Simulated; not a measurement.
Runs of the program on LaSb. It takes space group Fm-3m (No. 225, cubic). The conventional cell has a = 6.490 Å, b = 6.490 Å, c = 6.490 Å, α = 90.00°, β = 90.00°, γ = 90.00°. La (site symmetry m-3m) is surrounded by 6 Sb at 3.25 Å. Sb (site symmetry m-3m) has 6 La at 3.25 Å as nearest neighbours.

```tsv
task	level	U	cell	k mesh	cutoff (eV)	hubbard projectors	double counting	points for each segment of the path	mesh quality	gap on the mesh (eV)	pressure (GPa)	relaxed volume (Å³/atom)
relaxation of cell and atoms	HSE03	-	relaxed	4 × 4 × 4	420	-	-	-	coarse	none	-	(a)
relaxation of cell and atoms	BLYP+D3(BJ)	-	relaxed	7 × 7 × 7	420	-	-	-	not flagged	-	0.0	33.87
projected density of states	PBEsol+U	La f U = 1 eV	as given	7 × 7 × 7	420	ortho-atomic (the default)	fll (the default)	-	not flagged	none	-0.9	-
band structure	r2SCAN	-	as given	7 × 7 × 7	500	-	-	14	not flagged	none	2.0	-
```

Alike in all rows: potentials or basis built-in PAW; no spin polarisation; smearing fermi-dirac 0.05 eV.

Question: Estimate the missing entries.

Answer: (a) 34.93.

Caveats: some runs use coarse meshes; the PAW data sets come from PBE, with cores solved anew for the run's functional, which leaves a small shift of forces and pressure; the magnetic or orbital state may not be the lowest (some runs); the plane-wave basis is chosen anew once the cell has moved, so the energies of steps on either side of that aren't comparable (some runs); the potentials were made for another functional, which shifts forces and pressure (some runs); U without spin polarisation on a metal has little footing (some runs); the U is typed as a test and isn't derived for this compound (some runs); the density of states is complete only up to the lowest level of the last band computed (some runs).

A k mesh can miss the band edges, and the runs leave out spin-orbit coupling on La, Sb.

A gap of «none» marks a metal or a gap under the smearing width.

Not every run made on this cell is shown here.

Time and hardware: 4 timed runs behind this (inputs of 2 atoms) took 2 to 48 s of wall time each, on 2 threads of various AMD EPYC and Intel Xeon processors. Among them: BLYP+D3(BJ) cell relaxation, 2 s; r2SCAN band structure, 22 s; HSE03 cell relaxation, 48 s. Launch command: `dft run input.yaml --threads 2 --pin off --max-ram 5632MiB --backend cpu --events-out ev --progress --plain --runs-dir out`. Each time covers all that its run computed. The hosts were shared, and the program was a development build.
